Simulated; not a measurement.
# K2PtBr6: a trial structure relaxed, part 2 of 3

Where does K2PtBr6 go from the start given, structure reported for this formula (Fm-3m, No. 225)?

DFT PBE, scalar-relativistic, plane waves, PAW. Earlier steps stand in the parts before.

### 3 The relaxation

Contents of input.yaml:

```yaml
crystal:
  lattice:
    - [0.0, 5.175, 5.175]
    - [5.175, 0.0, 5.175]
    - [5.175, 5.175, 0.0]
  atoms:
    - { symbol: K, position: [0.25, 0.25, 0.25] }
    - { symbol: K, position: [0.75, 0.75, 0.75] }
    - { symbol: Pt, position: [0.0, 0.0, 0.0] }
    - { symbol: Br, position: [0.76, 0.24, 0.24] }
    - { symbol: Br, position: [0.24, 0.76, 0.24] }
    - { symbol: Br, position: [0.24, 0.76, 0.76] }
    - { symbol: Br, position: [0.76, 0.24, 0.76] }
    - { symbol: Br, position: [0.24, 0.24, 0.76] }
    - { symbol: Br, position: [0.76, 0.76, 0.24] }
basis:
  ecutwfc: 420
kpoints:
  mp_grid: { grid: [6, 6, 6] }
hamiltonian:
  xc: pbe
scf:
  occupations: { method: gaussian, width: 0.02 }
output:
  forces: true
  stress: true
  eigenvalues: true
relax:
  adjacent_minimum: "off"
  f_tol: 0.01
  max_steps: 80
  cell: { stress_tol: 0.05 }
```

On the command line:

```
dft run input.yaml --threads 1 --pin off --max-ram 2560MiB --backend cpu --events-out ev --progress --plain --runs-dir out
```

What it wrote:

```text
Warning: RAYON_NUM_THREADS=1 ignored (pool sized by the plan → 1); use --threads N
Engine: dft, aarch64-unknown-linux-gnu
Pseudopotentials: kind: paw
Pseudopotential: K, paw, valence charge 9, recommended cutoff 420 eV (normal), K.paw
Pseudopotential: Pt, paw, valence charge 18, recommended cutoff 420 eV (normal), Pt.paw
Pseudopotential: Br, paw, valence charge 7, recommended cutoff 420 eV (normal), Br.paw
Functional definition: PBE
  parameter kappa = 0.804
  parameter beta = 0.06672455060314922
  exchange = pbe_x(kappa = kappa, mu = beta*pi^2/3)
  correlation = pbe_c(beta = beta)
Crystal: 9 atoms, lattice volume = 277.179 Å³
Basis set: ecut = 420 eV, 5521 PW (Γ), exchange–correlation on 100×100×100 points (8 copies of the dense FFT grid, shifted against one another)
Bands: 48, of which v1, the nominal top of the filled ones, is band 39 counted from 1 (38 counted from 0)
Symmetry: 48 space group operations
Space group: Fm-3m (ITA 225), of the structure as read, at distance tolerance 6.5e-5 Å
k-points: 16 of 216
Non-local potential: K, projectors of the file, l = 0: 3, l = 1: 2, l = 2: 2
Non-local potential: Pt, projectors of the file, l = 0: 3, l = 1: 2, l = 2: 2, l = 3: 1
Non-local potential: Br, projectors of the file, l = 0: 2, l = 1: 2, l = 2: 2
PAW form: soft (Blöchl's): semilocal exchange-correlation on the pseudo side does not see the compensation charge
PAW one-centre angular grid: K, 110 points (default); XC on 64 Gauss nodes
PAW one-centre angular grid: Pt, 590 points (default); XC on 64 Gauss nodes
PAW one-centre angular grid: Br, 110 points (default); XC on 64 Gauss nodes
Initial density: superposition of atomic densities (neutral atoms: chi_scale 0, normalization atom), corrected by the library's trained network
Initial wavefunctions: pseudopotential atomic-orbital guess
Functional: x = pbe(κ = 0.804, μ = 0.2195149727645171), c = pbe(β = 0.06672455060314922)
SCF iter   1: F=—  HF=-32306.629926 eV  |F-HF|=—  |Δ(HF+E_count)|=         —  Δρ=7.78e-4  dr2=5.20e-4  ethr=1.77e-3  ⟨swp⟩=10.6  Hψ=3837  notcnv=0  defer=2
preconditioner: auto → Resta (q_TF=auto, 2.209 Å⁻¹)  ε∞=3.4  [insulator: Δε(μ)=1.057 eV  Ē_g=11.701 eV  σ=0.020 eV  W_gap=1.00  n_scr=58 (ndim 8)  ℏωp=18.1 eV  f_vac=0.025  D(μ)=0.00/eV (n_scr^D=0)  ε∞_Penn≈3.4]
SCF iter   2: F=—  HF=-32306.639493 eV  |F-HF|=—  |Δ(HF+E_count)|=   9.57e-3  Δρ=5.32e-4  dr2=9.75e-4  ethr=6.66e-7  ⟨swp⟩=3.0  Hψ=2148  notcnv=0  defer=58
SCF iter   3: F=—  HF=-32306.639604 eV  |F-HF|=—  |Δ(HF+E_count)|=   1.11e-4  Δρ=3.09e-4  dr2=1.09e-4  ethr=6.66e-7  ⟨swp⟩=2.0  Hψ=993  notcnv=0  defer=58
SCF iter   4: F=—  HF=-32306.639743 eV  |F-HF|=—  |Δ(HF+E_count)|=   1.39e-4  Δρ=1.66e-4  dr2=4.45e-5  ethr=1.39e-7  ⟨swp⟩=2.1  Hψ=1175  notcnv=0  defer=58
SCF iter   5: F=—  HF=-32306.639605 eV  |F-HF|=—  |Δ(HF+E_count)|=   1.38e-4  Δρ=2.75e-5  dr2=1.71e-6  ethr=5.70e-8  ⟨swp⟩=2.0  Hψ=1214  notcnv=0  defer=58
SCF iter   6: F=—  HF=-32306.639607 eV  |F-HF|=—  |Δ(HF+E_count)|=   2.05e-6  Δρ=1.03e-5  dr2=6.54e-7  ethr=2.19e-9  ⟨swp⟩=2.1  Hψ=998  notcnv=0  defer=58
SCF iter   7: F=-32306.639607 eV  HF=-32306.639607 eV  |F-HF|=4.46e-8  |Δ(HF+E_count)|=   1.29e-8  Δρ=3.21e-6  dr2=6.26e-8  ethr=1.28e-10  ⟨swp⟩=11.8  Hψ=3729  notcnv=0
SCF 1 converged in 7 iterations: F = -32306.639607 eV  dr2 = 6.26e-8
relax step   1: F+E_penalty+E_count = -32306.63960711 eV  Δ(F+E_penalty+E_count) = +0.000e0 eV  max|allowed force component| = 1.227e-1 eV/Å  Δτ_max = 0.0000 Å  P = +1.204 GPa  Ω = 277.179 Å³  (7 SCF iters, dr2 threshold 1.00e-7 eV, accepted)
Crystal: 9 atoms, lattice volume = 287.977 Å³
Basis set: ecut = 420 eV, 5601 PW (Γ), exchange–correlation on 100×100×100 points (8 copies of the dense FFT grid, shifted against one another)
Initial density: handed on by an earlier stage of this run
Initial wavefunctions: those handed on with the density
iter 1 solved again at ethr=1.57e-5 eV; its pass at ethr=3.10e-3 eV (dr2=1.23e-2 eV) is discarded
SCF iter   1: F=—  HF=-32306.687282 eV  |F-HF|=—  |Δ(HF+E_count)|=         —  Δρ=1.63e-3  dr2=1.32e-2  ethr=1.57e-5  ⟨swp⟩=3.9  Hψ=4522  notcnv=0
preconditioner: auto → Resta (q_TF=auto, 2.195 Å⁻¹)  ε∞=3.4  [insulator: Δε(μ)=1.047 eV  Ē_g=11.586 eV  σ=0.020 eV  W_gap=1.00  n_scr=58 (ndim 8)  ℏωp=17.8 eV  f_vac=0.036  D(μ)=0.00/eV (n_scr^D=0)  ε∞_Penn≈3.4]
SCF iter   2: F=—  HF=-32306.684167 eV  |F-HF|=—  |Δ(HF+E_count)|=   3.12e-3  Δρ=9.02e-4  dr2=4.77e-3  ethr=1.57e-5  ⟨swp⟩=3.2  Hψ=1129  notcnv=0
SCF iter   3: F=—  HF=-32306.682921 eV  |F-HF|=—  |Δ(HF+E_count)|=   1.25e-3  Δρ=5.29e-4  dr2=1.95e-3  ethr=6.11e-6  ⟨swp⟩=2.6  Hψ=1289  notcnv=0
SCF iter   4: F=—  HF=-32306.682236 eV  |F-HF|=—  |Δ(HF+E_count)|=   6.86e-4  Δρ=1.29e-4  dr2=8.05e-5  ethr=2.50e-6  ⟨swp⟩=3.2  Hψ=1409  notcnv=0
SCF iter   5: F=—  HF=-32306.682074 eV  |F-HF|=—  |Δ(HF+E_count)|=   1.62e-4  Δρ=2.95e-5  dr2=3.01e-6  ethr=1.03e-7  ⟨swp⟩=2.3  Hψ=1113  notcnv=0
SCF iter   6: F=-32306.682080 eV  HF=-32306.682079 eV  |F-HF|=2.55e-7  |Δ(HF+E_count)|=   5.50e-6  Δρ=8.21e-6  dr2=2.33e-7  ethr=1.15e-9  ⟨swp⟩=10.1  Hψ=3924  notcnv=0
SCF 2 converged in 6 iterations: F = -32306.682080 eV  dr2 = 2.33e-7
relax step   2: F+E_penalty+E_count = -32306.68207957 eV  Δ(F+E_penalty+E_count) = -4.247e-2 eV  max|allowed force component| = 5.387e-2 eV/Å  Δτ_max = 0.0127 Å  P = +0.194 GPa  Ω = 287.977 Å³  energy of the carried Pulay correction = -8.780e-4 eV  (6 SCF iters, dr2 threshold 9.00e-7 eV, accepted)
Crystal: 9 atoms, lattice volume = 295.467 Å³
Basis set: ecut = 420 eV, 5817 PW (Γ), exchange–correlation on 100×100×100 points (8 copies of the dense FFT grid, shifted against one another)
iter 1 solved again at ethr=9.63e-6 eV; its pass at ethr=3.10e-3 eV (dr2=7.51e-3 eV) is discarded
SCF iter   1: F=—  HF=-32306.692316 eV  |F-HF|=—  |Δ(HF+E_count)|=         —  Δρ=1.77e-3  dr2=7.46e-3  ethr=9.63e-6  ⟨swp⟩=3.6  Hψ=4446  notcnv=0
preconditioner: auto → Resta (q_TF=auto, 2.185 Å⁻¹)  ε∞=3.3  [insulator: Δε(μ)=1.170 eV  Ē_g=11.558 eV  σ=0.020 eV  W_gap=1.00  n_scr=58 (ndim 8)  ℏωp=17.5 eV  f_vac=0.044  D(μ)=0.00/eV (n_scr^D=0)  ε∞_Penn≈3.3]
SCF iter   2: F=—  HF=-32306.690434 eV  |F-HF|=—  |Δ(HF+E_count)|=   1.88e-3  Δρ=9.70e-4  dr2=2.86e-3  ethr=9.56e-6  ⟨swp⟩=2.1  Hψ=810  notcnv=0
SCF iter   3: F=—  HF=-32306.689500 eV  |F-HF|=—  |Δ(HF+E_count)|=   9.34e-4  Δρ=3.34e-4  dr2=5.95e-4  ethr=3.66e-6  ⟨swp⟩=2.9  Hψ=1335  notcnv=0
SCF iter   4: F=—  HF=-32306.689426 eV  |F-HF|=—  |Δ(HF+E_count)|=   7.36e-5  Δρ=1.68e-4  dr2=1.65e-4  ethr=7.63e-7  ⟨swp⟩=2.0  Hψ=1290  notcnv=0
SCF iter   5: F=—  HF=-32306.689235 eV  |F-HF|=—  |Δ(HF+E_count)|=   1.91e-4  Δρ=6.76e-5  dr2=2.78e-5  ethr=2.11e-7  ⟨swp⟩=1.1  Hψ=769  notcnv=0
SCF iter   6: F=—  HF=-32306.689236 eV  |F-HF|=—  |Δ(HF+E_count)|=   9.64e-7  Δρ=1.29e-5  dr2=1.33e-6  ethr=3.56e-8  ⟨swp⟩=2.0  Hψ=1052  notcnv=0
SCF iter   7: F=-32306.689237 eV  HF=-32306.689237 eV  |F-HF|=2.32e-8  |Δ(HF+E_count)|=   9.00e-7  Δρ=3.83e-6  dr2=6.65e-8  ethr=2.33e-10  ⟨swp⟩=6.8  Hψ=3806  notcnv=0
SCF 3 converged in 7 iterations: F = -32306.689237 eV  dr2 = 6.65e-8
relax step   3: F+E_penalty+E_count = -32306.68923661 eV  Δ(F+E_penalty+E_count) = -7.157e-3 eV  max|allowed force component| = 4.194e-2 eV/Å  Δτ_max = 0.0264 Å  P = +0.107 GPa  Ω = 295.467 Å³  energy of the carried Pulay correction = -1.468e-3 eV  (7 SCF iters, dr2 threshold 1.81e-7 eV, accepted)
Crystal: 9 atoms, lattice volume = 295.645 Å³
iter 1 solved again at ethr=1.60e-7 eV; its pass at ethr=3.10e-3 eV (dr2=1.24e-4 eV) is discarded
SCF iter   1: F=—  HF=-32306.689889 eV  |F-HF|=—  |Δ(HF+E_count)|=         —  Δρ=2.03e-4  dr2=1.45e-4  ethr=1.60e-7  ⟨swp⟩=3.0  Hψ=3947  notcnv=0
preconditioner: auto → Resta (q_TF=auto, 2.185 Å⁻¹)  ε∞=3.3  [insulator: Δε(μ)=1.160 eV  Ē_g=11.544 eV  σ=0.020 eV  W_gap=1.00  n_scr=58 (ndim 8)  ℏωp=17.5 eV  f_vac=0.040  D(μ)=0.00/eV (n_scr^D=0)  ε∞_Penn≈3.3]
SCF iter   2: F=—  HF=-32306.689875 eV  |F-HF|=—  |Δ(HF+E_count)|=   1.47e-5  Δρ=1.29e-4  dr2=4.11e-5  ethr=1.60e-7  ⟨swp⟩=2.1  Hψ=1074  notcnv=0
SCF iter   3: F=—  HF=-32306.689671 eV  |F-HF|=—  |Δ(HF+E_count)|=   2.04e-4  Δρ=6.29e-5  dr2=6.70e-6  ethr=5.27e-8  ⟨swp⟩=2.0  Hψ=1192  notcnv=0
SCF iter   4: F=—  HF=-32306.689670 eV  |F-HF|=—  |Δ(HF+E_count)|=   1.05e-6  Δρ=1.40e-5  dr2=4.28e-7  ethr=8.59e-9  ⟨swp⟩=2.4  Hψ=1153  notcnv=0
SCF iter   5: F=-32306.689670 eV  HF=-32306.689670 eV  |F-HF|=9.65e-9  |Δ(HF+E_count)|=   3.06e-8  Δρ=1.73e-6  dr2=1.45e-8  ethr=1.41e-10  ⟨swp⟩=7.3  Hψ=3287  notcnv=0
SCF 4 converged in 5 iterations: F = -32306.689670 eV  dr2 = 1.45e-8
relax step   4: F+E_penalty+E_count = -32306.68966972 eV  Δ(F+E_penalty+E_count) = -4.331e-4 eV  max|allowed force component| = 1.084e-3 eV/Å  Δτ_max = 0.0031 Å  P = -0.003 GPa  Ω = 295.645 Å³  energy of the carried Pulay correction = -1.482e-3 eV  (5 SCF iters, dr2 threshold 1.10e-7 eV, accepted)
Initial wavefunctions: pseudopotential atomic-orbital guess (no wavefunctions were taken with the density)
iter 1 solved again at ethr=1.26e-6 eV; its pass at ethr=3.10e-3 eV (dr2=9.80e-4 eV) is discarded
SCF iter   1: F=—  HF=-32306.690948 eV  |F-HF|=—  |Δ(HF+E_count)|=         —  Δρ=5.81e-5  dr2=1.41e-6  ethr=1.26e-6  ⟨swp⟩=3.9  Hψ=6172  notcnv=0
eigensolver tolerance schedule: the retry pair's looser diagonalisation over-reported the residual by 692.83 of it (diagonalisation noise at 0.39 of the residual, at the tolerance the schedule requests for it); recorded, not acted on — ethr = c·dr2/N_el stays at c = 1.0e-1
preconditioner: auto → Resta (q_TF=auto, 2.185 Å⁻¹)  ε∞=3.3  [insulator: Δε(μ)=1.163 eV  Ē_g=11.544 eV  σ=0.020 eV  W_gap=1.00  n_scr=58 (ndim 8)  ℏωp=17.5 eV  f_vac=0.040  D(μ)=0.00/eV (n_scr^D=0)  ε∞_Penn≈3.3]
SCF iter   2: F=—  HF=-32306.690891 eV  |F-HF|=—  |Δ(HF+E_count)|=   5.63e-5  Δρ=2.95e-5  dr2=3.32e-7  ethr=1.81e-9  ⟨swp⟩=2.6  Hψ=1593  notcnv=0
SCF iter   3: F=—  HF=-32306.690908 eV  |F-HF|=—  |Δ(HF+E_count)|=   1.62e-5  Δρ=2.28e-6  dr2=1.03e-8  ethr=4.26e-10  ⟨swp⟩=2.0  Hψ=1373  notcnv=0
SCF iter   4: F=—  HF=-32306.690908 eV  |F-HF|=—  |Δ(HF+E_count)|=   6.23e-8  Δρ=9.95e-7  dr2=4.54e-9  ethr=1.31e-11  ⟨swp⟩=2.0  Hψ=1074  notcnv=0
SCF iter   5: F=—  HF=-32306.690908 eV  |F-HF|=—  |Δ(HF+E_count)|=  4.55e-10  Δρ=3.91e-7  dr2=5.14e-10  ethr=5.83e-12  ⟨swp⟩=2.0  Hψ=1066  notcnv=0
SCF iter   6: F=-32306.690908 eV  HF=-32306.690908 eV  |F-HF|=4.73e-11  |Δ(HF+E_count)|=  2.44e-10  Δρ=1.18e-7  dr2=6.33e-11  ethr=1.00e-12  ⟨swp⟩=7.2  Hψ=3064  notcnv=0
SCF 5 converged in 6 iterations: F = -32306.690908 eV  dr2 = 6.33e-11
relax step   5: F+E_penalty+E_count = -32306.69090775 eV  Δ(F+E_penalty+E_count) = -1.238e-3 eV  max|allowed force component| = 1.362e-3 eV/Å  Δτ_max = 0.0000 Å  P = -0.007 GPa  Ω = 295.645 Å³  stress off target by 7.41e-3 GPa  SCF on the basis re-selected at this cell (its energy is not comparable with the rows above)  (6 SCF iters)
basis re-selected at this cell: Δ(F+E_penalty+E_count) = -1.238e-3 eV, ΔP = -0.004 GPa vs the last step (what re-selecting the basis moved, of the pressure what is left beyond the Pulay correction that the steps carried, after the strain that the cell walked since its last selection, with what the two solves' SCF thresholds leave and, on support functions, any second-order correction that the steps lacked; it is no measure of the basis error at this ecutwfc). This SCF's stress stands 7.41e-3 GPa from its target on what of the cell is left free (relax.cell.stress_tol is 5.00e-2 GPa) and its largest allowed force component is 1.36e-3 eV/Å (relax.f_tol is 1.00e-2 eV/Å): within both
SCF converged after 6 iterations
Free energy (F): -32306.690908 eV
Harris-Foulkes:  -32306.690908 eV  (|F-HF|=4.73e-11)
Internal energy: -32306.690908 eV  (E = F + TS)
E sigma→0 (E₀):  -32306.690908 eV
Fermi energy:    3.241156 eV
--- Per-component energies (eV) ---
  E_band       = -808.205032
  E_kinetic    = 1939.986760
  E_local      = -6642.437220  (includes V_loc(G=0)·N_el)
  E_nonlocal   = 645.280610
  E_hartree    = 2456.873840
  E_xc         = -2115.835266
  E_vxc        = -1249.790171  (∫ρ·V_xc dr)
  E_paw        = -24497.213798  (= ΣΔE_a)
  E_vpaw       = -414.992601  (= ΣTr[D̂ρ^β])
  E_aug_tail   = 0.000205  (compensation charges beyond the density's cutoff)
  E_ewald      = -4093.346040
  E_smearing   = -0.000000  (= −TS)
  E_closure    = 0.000000  (closes the sum)
  Σ components = -32306.690908   (vs F -32306.690908, Δ=0.00e0)
--- Forces (eV/Å), atoms counted from 1 ---
  atom   1  K     -0.00000000     0.00000000     0.00000000
  atom   2  K      0.00000000    -0.00000000    -0.00000000
  atom   3  Pt     0.00000000     0.00000000    -0.00000000
  atom   4  Br    -0.00136199     0.00000000     0.00000000
  atom   5  Br     0.00000000    -0.00136199     0.00000000
  atom   6  Br     0.00136199     0.00000000    -0.00000000
  atom   7  Br    -0.00000000     0.00136199    -0.00000000
  atom   8  Br    -0.00000000     0.00000000    -0.00136199
  atom   9  Br    -0.00000000    -0.00000000     0.00136199
  max |Σ_I F_I| component: 1.69e-17 eV/Å
--- Stress (GPa, compression-positive) ---
       -0.007408      -0.000000      -0.000000
       -0.000000      -0.007408      -0.000000
       -0.000000      -0.000000      -0.007408
  P = ⅓ Tr σ = -0.0074 GPa (-0.074 kbar)
--- Band table (eV; the first three rows and the last of 16) ---
  k-point 0: bands = ["-95.7090", "-49.8942", "-49.8942", "-49.8942", "-26.0219", "-26.0212", "-11.4587", "-10.7572", "-10.7572", "-10.7572", "-10.6831", "-10.6831", "-9.5020", "-9.5020", "-9.5020", "-9.4916", "-9.4916", "-9.4916", "-2.2596", "-1.5328", "-1.5328", "-0.9939", "-0.9939", "-0.9939", "-0.1556", "-0.1556", "-0.1556", "1.8066", "1.8066", "1.8066", "1.8082", "1.8082", "1.8082", "2.1948", "2.1948", "2.1948", "2.6594", "2.6594", "2.6594", "4.9011", "4.9011", "6.9869", "7.2771", "8.1504", "8.9083", "8.9083", "9.4425", "9.4425"]
  k-point 1: bands = ["-95.7090", "-49.8942", "-49.8942", "-49.8942", "-26.0219", "-26.0212", "-11.4402", "-10.7900", "-10.7544", "-10.7544", "-10.6889", "-10.6889", "-9.4994", "-9.4994", "-9.4940", "-9.4902", "-9.4902", "-9.4876", "-2.1774", "-1.5715", "-1.5715", "-0.9859", "-0.9706", "-0.9706", "-0.2066", "-0.0410", "-0.0410", "1.5794", "1.5794", "1.6854", "1.8493", "1.9793", "1.9793", "2.0841", "2.1893", "2.1893", "2.5566", "2.5566", "2.6038", "4.8075", "4.8075", "7.3122", "7.4946", "8.3396", "9.0833", "9.0833", "9.4862", "9.7231"]
  k-point 2: bands = ["-95.7090", "-49.8942", "-49.8942", "-49.8942", "-26.0217", "-26.0214", "-11.3974", "-10.8605", "-10.7465", "-10.7465", "-10.7027", "-10.7027", "-9.4938", "-9.4938", "-9.4879", "-9.4879", "-9.4798", "-9.4785", "-1.9957", "-1.6388", "-1.6388", "-0.9551", "-0.9185", "-0.9185", "-0.3240", "0.1972", "0.1972", "1.3407", "1.3802", "1.3802", "1.9559", "1.9895", "2.0846", "2.0846", "2.1528", "2.1528", "2.3295", "2.3295", "2.4685", "4.6512", "4.6512", "7.9862", "8.1091", "8.7543", "9.5260", "9.5260", "9.5538", "10.2119"]
  k-point 15: bands = ["-95.7090", "-49.8942", "-49.8942", "-49.8942", "-26.0216", "-26.0215", "-11.3464", "-10.8761", "-10.7815", "-10.7763", "-10.7330", "-10.6877", "-9.4891", "-9.4880", "-9.4857", "-9.4778", "-9.4724", "-9.4646", "-1.8903", "-1.7060", "-1.5758", "-0.9943", "-0.8778", "-0.8158", "0.1102", "0.1276", "0.2544", "1.2399", "1.3650", "1.4674", "1.4893", "1.5588", "1.8505", "1.8705", "2.1104", "2.1747", "2.3788", "2.4403", "2.4947", "4.0438", "4.7348", "8.9245", "9.3362", "9.4131", "9.6933", "10.1027", "10.3818", "10.5082"]
--- Relaxed structure (4 steps of the walk, 4 accepted, 1 SCFs on fresh bases) ---
  F+E_penalty+E_count = -32306.69090775 eV   max|allowed force component| = 1.362e-3 eV/Å   (the final SCF, on the basis selected at the relaxed cell)
  cell:  # Å, volume = 295.6449 Å³
    - [2.292917414803015e-34, 5.287456304502444, 5.287456304502444]
    - [5.287456304502444, -6.369215041119448e-36, 5.287456304502444]
    - [5.287456304502444, 5.287456304502444, -6.623983642764267e-34]
  atoms:
    - { symbol: K, position: [0.25, 0.25, 0.25] }
    - { symbol: K, position: [0.75, 0.75, 0.75] }
    - { symbol: Pt, position: [-3.0262218448333993e-19, 6.983588872692462e-20, 1.1639314787820766e-19] }
    - { symbol: Br, position: [0.7634718838400198, 0.2365281161599802, 0.23652811615998015] }
    - { symbol: Br, position: [0.23652811615998026, 0.7634718838400197, 0.23652811615998026] }
    - { symbol: Br, position: [0.23652811615998015, 0.7634718838400198, 0.7634718838400198] }
    - { symbol: Br, position: [0.7634718838400198, 0.23652811615998015, 0.7634718838400198] }
    - { symbol: Br, position: [0.23652811615998023, 0.23652811615998023, 0.7634718838400197] }
    - { symbol: Br, position: [0.7634718838400198, 0.7634718838400198, 0.23652811615998015] }
```

Run time: 2.3 min. Hardware: 1 thread of Arm Neoverse V1, shared host; peak memory 0.57 GiB.

Relaxation path:

```
step  energy from step 1 (eV/cell)  largest force component (eV/Å)  pressure (GPa)  volume (Å³)
   1                        0.0000                          0.1227            1.20       277.18
   2                       -0.0425                          0.0539            0.19       287.98
   3                       -0.0496                          0.0419            0.11       295.47
   4                       -0.0501                          0.0011            0.00       295.64
   5                       -0.0513                          0.0014           -0.01       295.64
```

Step 1 is the start. Step 5 repeats the geometry before it on a plane-wave basis chosen anew for that cell, so its energy need not be comparable with the rows above.

Lengths and angles in the start's conventional setting:

|  | before | after | change |
| --- | --- | --- | --- |
| a (Å) | 10.350 | 10.575 | +2.2 % |
| b (Å) | 10.350 | 10.575 | +2.2 % |
| c (Å) | 10.350 | 10.575 | +2.2 % |
| volume (Å³/atom) | 30.80 | 32.85 | +6.7 % |
| shortest distance (Å) | 2.484 | 2.501 | +0.7 % |
| space group (0.01 Å) | Fm-3m | Fm-3m | same |

Forces and stress were held to the start's 48 operations: a distortion of lower symmetry was not tested.

[end of part 2 of 3]
